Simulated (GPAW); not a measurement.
# TiS2 (P-3m1) in GPAW: further runs, part 2 of 2

GPAW 26.7.0. Earlier steps stand in the parts before.

### 5 Single point, PBE

Contents of run.py:

```python
from ase import Atoms
from ase.dft.bandgap import bandgap
from ase.io import write
from ase.units import GPa
from gpaw import GPAW, PW

atoms = Atoms(['Ti', 'S', 'S'],
              cell=[[3.412, 0.0, 0.0],
                    [-1.706, 2.9548786777, 0.0],
                    [0.0, 0.0, 5.695]],
              scaled_positions=[[0.0, 0.0, 0.0],
                                [0.6666666667, 0.3333333333, 0.75],
                                [0.3333333333, 0.6666666667, 0.25]],
              pbc=True)

calc = GPAW(mode=PW(600),
            xc='PBE',
            kpts={'size': (9, 9, 5), 'gamma': True},
            occupations={'name': 'methfessel-paxton', 'order': 0, 'width': 0.1},
            nbands=24,
            convergence={'density': 1e-05, 'energy': 1e-05},
            maxiter=150,
            txt='gpaw.txt')
atoms.calc = calc
energy = atoms.get_potential_energy()
forces = atoms.get_forces()
stress = atoms.get_stress()
calc.write('gs.gpw')
write('result.traj', atoms)
print(f'Energy: {energy:.6f} eV')
print('Forces (eV/A):')
print(forces.round(4))
print('Stress (GPa):', (stress / GPa).round(3))
print('Fermi level:', round(calc.get_fermi_level(), 4), 'eV')
print(f'Gap: {bandgap(calc)[0]:.4f} eV, direct: {bandgap(calc, direct=True)[0]:.4f} eV')
```

Potentials or basis: GPAW PAW data sets (gpaw-data 1.2.1), pw.

Launch:

```bash
OMP_NUM_THREADS=1 python run.py
```

gpaw.txt:

```text
__  _  _
 | _ |_)|_||  |
 |__||  | ||/\| - 26.7.0

Input parameters:
  mode=PW(ecut=600.0),
  convergence={'density': 1e-05, 'energy': 1e-05},
  kpts=MonkhorstPack(size=(9, 9, 5), gamma=True),
  maxiter=150,
  nbands=24,
  occupations=Occupations(name='methfessel-paxton', order=0, width=0.1),
  xc=XC(name='PBE')

Diagonalizing LCAO Hamiltonian
Converting LCAO to pw mode

            S

         S

       Ti

Atoms  # Å, Bohr magnetons
|   | symbol |         x |        y |        z |    initial magnetic moments |
|---|--------|-----------|----------|----------|-----------------------------|
| 0 |     Ti |  0.000000 | 0.000000 | 0.000000 | ( 0.0000,  0.0000,  0.0000) |
| 1 |      S |  1.706000 | 0.984960 | 4.271250 | ( 0.0000,  0.0000,  0.0000) |
| 2 |      S | -0.000000 | 1.969919 | 1.423750 | ( 0.0000,  0.0000,  0.0000) |

Unit cell  # Å
| periodic |         x |        y |        z |  lengths |     angles |
|----------|-----------|----------|----------|----------|------------|
|      yes |  3.412000 | 0.000000 | 0.000000 | 3.412000 |  90.000000 |
|      yes | -1.706000 | 2.954879 | 0.000000 | 3.412000 |  90.000000 |
|      yes |  0.000000 | 0.000000 | 5.695000 | 5.695000 | 120.000000 |

Number of symmetries: 12
Symmetry operations  # r_c * U_cc + t_c -> r_c
|    | kind |            matrix            |
|----|------|------------------------------|
|  0 |  σ   |  1, 1, 0,  0,-1, 0,  0, 0, 1 |
|  1 |  S6  |  1, 1, 0, -1, 0, 0,  0, 0,-1 |
|  2 |  E   |  1, 0, 0,  0, 1, 0,  0, 0, 1 |
|  3 |  C2  |  1, 0, 0, -1,-1, 0,  0, 0,-1 |
|  4 |  C2  |  0, 1, 0,  1, 0, 0,  0, 0,-1 |
|  5 |  C3  |  0, 1, 0, -1,-1, 0,  0, 0, 1 |
|  6 |  S6  |  0,-1, 0,  1, 1, 0,  0, 0,-1 |
|  7 |  σ   |  0,-1, 0, -1, 0, 0,  0, 0, 1 |
|  8 |  σ   | -1, 0, 0,  1, 1, 0,  0, 0, 1 |
|  9 |  i   | -1, 0, 0,  0,-1, 0,  0, 0,-1 |
| 10 |  C3  | -1,-1, 0,  1, 0, 0,  0, 0, 1 |
| 11 |  C2  | -1,-1, 0,  0, 1, 0,  0, 0,-1 |

BZ-sampling:
  Number of BZ points: 405
  Number of IBZ points: 50

  Monkhorst-Pack size: [9, 9, 5]
  Monkhorst-Pack shift: [0, 0, 0]

K-points  # in reciprocal-cell coordinates
|     |                                coordinates |     weight |
|-----|--------------------------------------------|------------|
|   0 | (  0.00000000,   0.00000000,   0.00000000) | 0.00246914 |
|   1 | (  0.00000000,   0.00000000,   0.20000000) | 0.00493827 |
|   2 | (  0.00000000,   0.00000000,   0.40000000) | 0.00493827 |
|   3 | (  0.11111111,   0.00000000,  -0.40000000) | 0.01481481 |
|   4 | (  0.11111111,   0.00000000,  -0.20000000) | 0.01481481 |
|   5 | (  0.11111111,   0.00000000,   0.00000000) | 0.01481481 |
|   6 | (  0.11111111,   0.00000000,   0.20000000) | 0.01481481 |
|   7 | (  0.11111111,   0.00000000,   0.40000000) | 0.01481481 |
|   8 | (  0.22222222,  -0.11111111,   0.00000000) | 0.01481481 |
|   9 | (  0.22222222,  -0.11111111,   0.20000000) | 0.02962963 |
| ... |                                            |            |
|  49 | (  0.44444444,   0.44444444,   0.40000000) | 0.02962963 |

Plane wave coefficients: 1943
Cutoff: 600.0 eV

Spin-components: 1 (collinear spins)
Bands:           24
Projectors:      16
Spin-degeneracy: 2
Datatype:        complex128

Parallelization:
  kpt:    1
  domain: 1
  band:   1

Density:
  Valence electrons: 24.0
  Components: 1
  Grid points: [20 20 35]
  Charge: 0.0  # |e|

Potential:
  Grid points: [20 20 35]

species:
  Ti:
    name:    Titanium
    Z:       22.0
    valence: 12
    core:    10
    charge:  0.0  # [|e|]
    compensation charges:
      type: gauss
      rc: 0.38  # [Å]
      lmax: 2
    cutoffs:
      filter: 2.23  # [Å]
      core: 1.02  # [Å]
    projectors
    | kind |    occ | energy [eV] | rcut [Å] |
    |------|--------|-------------|----------|
    |   3s |  2.000 |     -62.623 |    1.270 |
    |   4s |  2.000 |      -4.466 |    1.270 |
    |   3p |  6.000 |     -38.862 |    1.058 |
    |   4p |  0.000 |      -1.466 |    1.058 |
    |   3d |  2.000 |      -4.258 |    1.058 |
    |    d |        |      22.953 |    1.058 |

    Using partial waves for Ti as LCAO basis

  S:
    name:    Sulfur
    Z:       16.0
    valence: 6
    core:    10
    charge:  0.0  # [|e|]
    compensation charges:
      type: gauss
      rc: 0.24  # [Å]
      lmax: 2
    cutoffs:
      filter: 1.77  # [Å]
      core: 1.66  # [Å]
    projectors
    | kind |    occ | energy [eV] | rcut [Å] |
    |------|--------|-------------|----------|
    |   3s |  2.000 |     -17.254 |    0.974 |
    |   3p |  4.000 |      -7.008 |    0.979 |
    |    s |        |       9.957 |    0.974 |
    |    p |        |      20.203 |    0.979 |
    |    d |        |       0.000 |    0.900 |

    Using partial waves for S as LCAO basis

Reference energy: -44939.254077  # eV

eigensolver:
  PPCG
  Converge bands: occupied
  niter=2

density mixing:
  MSR1-Mixer
  Pratt-step length: 0.05
  Maximum mixing coefficient: 0.75
  Old densities: 10
  SVD Regularization: 0.005
  Good broyden scale: 1.0
  Trust region scale: 1.0
  Backstep threshold: 4.0
  History deletion threshold: 6.0
  Fourier metric: weight=20.0, sigma=0.015

occupation numbers:
  Methfessel-Paxton:
    width: 0.1000  # eV
    order: 0

poisson solver:
  ecut: 4800.0  # eV

xc functional:
  name: PBE with 2 nearest neighbor stencil

convergence criteria:
- Maximum integral of absolute [dens]ity change: 1e-05 electrons / valence electron
- Maximum [total energy] change in last 3 cyles: 1e-05 eV / valence electron
- Maximum integral of absolute [eigenst]ate change: 4e-08 eV^2 / valence electron
maximum number of iterations: 150

SCF iterations
|iter     | |      energy | eigst |  dens |
|---------|-|-------------|-------|-------|
|iter:   1| |  -19.530511 | +0.10 |       |
|iter:   2| |  -19.262550 | -2.01 | -1.04 |
|iter:   3| |  -18.705197 | -1.52 | -1.11 |
|iter:   4| |  -18.713572 | -2.87 | -1.55 |
|iter:   5| |  -18.727010 | -3.23 | -1.79 |
|iter:   6| |  -18.719315 | -3.56 | -2.02 |
|iter:   7| |  -18.718896 | -4.87 | -2.71 |
|iter:   8| |  -18.718911 | -6.09 | -3.47 |
|iter:   9| |  -18.718908c| -7.55c| -4.13 |
|iter:  10| |  -18.718909c| -7.83c| -4.79 |
|iter:  11| |  -18.718909c| -8.33c| -5.48c|

Converged in 11 steps
Energy contributions relative to reference atoms: (reference = -44939.254077)

Energy contributions:
  Kinetic:          19.304407
  Coulomb:         -21.941064
  Zero:              0.274467
  External:          0.000000
  Xc:              -16.355129
  Entropy:          -0.003181
  Spinorbit:         0.000000
  ----------------------------
  Free energy:     -18.720500
  Extrapolated:    -18.718909

dipole moment: (-5.456461, -9.450868, -18.214857)  # |e|*Ang

Fermi level: 5.865
Eigenvalues  # (at kpt = [0.000, 0.000, 0.000])
| band index |      eig [eV] | occ [0-2] |
|------------|---------------|-----------|
|          0 |       -51.790 |     2.000 |
|        ... |               |           |
|          2 |       -27.982 |     2.000 |
|          3 |       -27.982 |     2.000 |
|          4 |        -7.897 |     2.000 |
|          5 |        -6.219 |     2.000 |
|          6 |         0.530 |     2.000 |
|          7 |         3.091 |     2.000 |
[... 8 lines left out ...]
|         16 |         9.298 |     0.000 |
|         17 |        11.909 |     0.000 |
|        ... |               |           |
|         23 |        18.262 |     0.000 |

No gap
No difference between direct/indirect transitions

Forces  # eV/Ang
|       x |        y |        z |
|---------|----------|----------|
| 0.00000 |  0.00000 |  0.00000 |  # Ti   0
| 0.00000 |  0.00000 |  0.09763 |  # S    1
| 0.00000 | -0.00000 | -0.09763 |  # S    2

Stress tensor  # eV/Ang^3
|         x |         y |         z |
|-----------|-----------|-----------|
| -0.000496 |  0.000000 |  0.000000 |
|  0.000000 | -0.000496 |  0.000000 |
|  0.000000 |  0.000000 | -0.006423 |

# Writing to gs.gpw (mode='')
```

What came out:

```
Free energy            : -18.7205 eV
Pressure               : 0.4 GPa
Largest force          : 0.098 eV/Å
Band gap on the k mesh : none (metal or under the smearing width)
```

Forces on the atoms (eV/Å):
```
Ti   0.000  0.000  0.000
S    0.000  0.000  0.098
S    0.000  0.000 -0.098
```

Stress tensor (GPa, compression positive):
```
0.08 0.00 0.00
0.00 0.08 0.00
0.00 0.00 1.03
```

Levels at points of the mesh, in eV from the Fermi level:
| k point | band 9 | band 10 | band 11 | band 12 | band 13 | band 14 | band 15 | band 16 |
| --- | --- | --- | --- | --- | --- | --- | --- | --- |
| (0.00, 0.00, 0.00) | -2.77 | -0.04 | 0.06 | 0.06 | 0.49 | 0.49 | 0.90 | 3.43 |

### 6 Single point, RPBE

Contents of run.py:

```python
from ase.dft.bandgap import bandgap
from ase.io import read, write
from ase.units import Bohr, GPa
from gpaw import GPAW, PW
from gpaw.elf import elf_from_dft_calculation

atoms = read('TiS2.xyz')

calc = GPAW(mode=PW(600),
            xc='RPBE',
            kpts={'size': (9, 9, 5), 'gamma': True},
            occupations={'name': 'methfessel-paxton', 'order': 0, 'width': 0.05},
            nbands=24,
            convergence={'density': 1e-05, 'energy': 1e-05},
            maxiter=150,
            txt='gpaw.txt')
atoms.calc = calc
energy = atoms.get_potential_energy()
forces = atoms.get_forces()
stress = atoms.get_stress()
calc.write('gs.gpw')
write('result.traj', atoms)
print(f'Energy: {energy:.6f} eV')
print('Forces (eV/A):')
print(forces.round(4))
print('Stress (GPa):', (stress / GPa).round(3))
print('Fermi level:', round(calc.get_fermi_level(), 4), 'eV')
print(f'Gap: {bandgap(calc)[0]:.4f} eV, direct: {bandgap(calc, direct=True)[0]:.4f} eV')

# fields on the real-space grid
write('density.cube', atoms, data=calc.get_pseudo_density() * Bohr**3)
write('potential.cube', atoms, data=calc.get_electrostatic_potential())
write('elf.cube', atoms, data=elf_from_dft_calculation(calc).data)
```

Contents of TiS2.xyz:

```xyz
3
Lattice="3.4120000000 0.0000000000 0.0000000000 -1.7060000000 2.9548786777 0.0000000000 0.0000000000 0.0000000000 5.6950000000" Properties=species:S:1:pos:R:3 pbc="T T T"
Ti     0.0000000000      0.0000000000      0.0000000000
S      1.7060000002      0.9849595591      4.2712500000
S     -0.0000000002      1.9699191186      1.4237500000
```

Potentials or basis: the program's PAW data sets (release 1.2.1) made for this functional, pw.

Launch:

```bash
OMP_NUM_THREADS=1 python run.py
```

It converged, with:

```yaml
Free_energy: -17.6160 eV
Pressure: 3.2 GPa
Largest_force: 0.031 eV/Å
Band_gap_on_the_k_mesh: none (metal or under the smearing width)
```

Forces in eV/Å, atoms in the order of the input:
```
Ti   0.000  0.000  0.000
S    0.000  0.000  0.031
S    0.000  0.000 -0.031
```

Stress tensor (GPa, compression positive):
```
2.89 0.00 0.00
0.00 2.89 0.00
0.00 0.00 3.84
```

Levels at points of the mesh, in eV from the Fermi level:
| k point | band 8 | band 9 | band 10 | band 11 | band 12 | band 13 | band 14 | band 15 | band 16 | band 17 |
| --- | --- | --- | --- | --- | --- | --- | --- | --- | --- | --- |
| (0.00, 0.00, 0.00) | -2.78 | -2.78 | -0.05 | 0.04 | 0.04 | 0.50 | 0.50 | 0.93 | 3.42 | 3.42 |

### 7 Overview

| task | level | potentials or basis | cell | smearing | eigensolver | optimizer | fmax | max steps | convergence | gap on the mesh (eV) | pressure (GPa) | largest force (eV/Å) |
| --- | --- | --- | --- | --- | --- | --- | --- | --- | --- | --- | --- | --- |
| relaxation of cell and atoms | BLYP+D4 | PAW data sets generated in the run's folder for this functional, pw | relaxed | fermi-dirac 0.05 eV | davidson | BFGS | 0.02 eV/Å | 60 | density=1e-05 forces=0.0001 | none | -0.1 | 0.02 |
| single point | PBE | GPAW PAW data sets (gpaw-data 1.2.1), pw | as given | gaussian 0.029 eV | - | - | - | - | - | none | 0.4 | 0.10 |
| single point | PBE | GPAW PAW data sets (gpaw-data 1.2.1), pw | as given | gaussian 0.03 eV | - | - | - | - | - | none | 0.4 | 0.10 |
| single point | PBE | GPAW PAW data sets (gpaw-data 1.2.1), pw | as given | gaussian 0.1 eV | - | - | - | - | - | none | 0.4 | 0.10 |
| single point | RPBE | the program's PAW data sets (release 1.2.1) made for this functional, pw | as given | gaussian 0.05 eV | - | - | - | - | - | none | 3.2 | 0.03 |

Alike in all rows: no spin polarisation; k mesh 9 × 9 × 5; cutoff (eV) 600.

Caveats: the real-space grid changes only in steps as the cell moves (some runs); pairwise dispersion overbinds metals, which lowers pressure and volume (some runs).

Absolute energies hang on the potentials; compare differences alone.
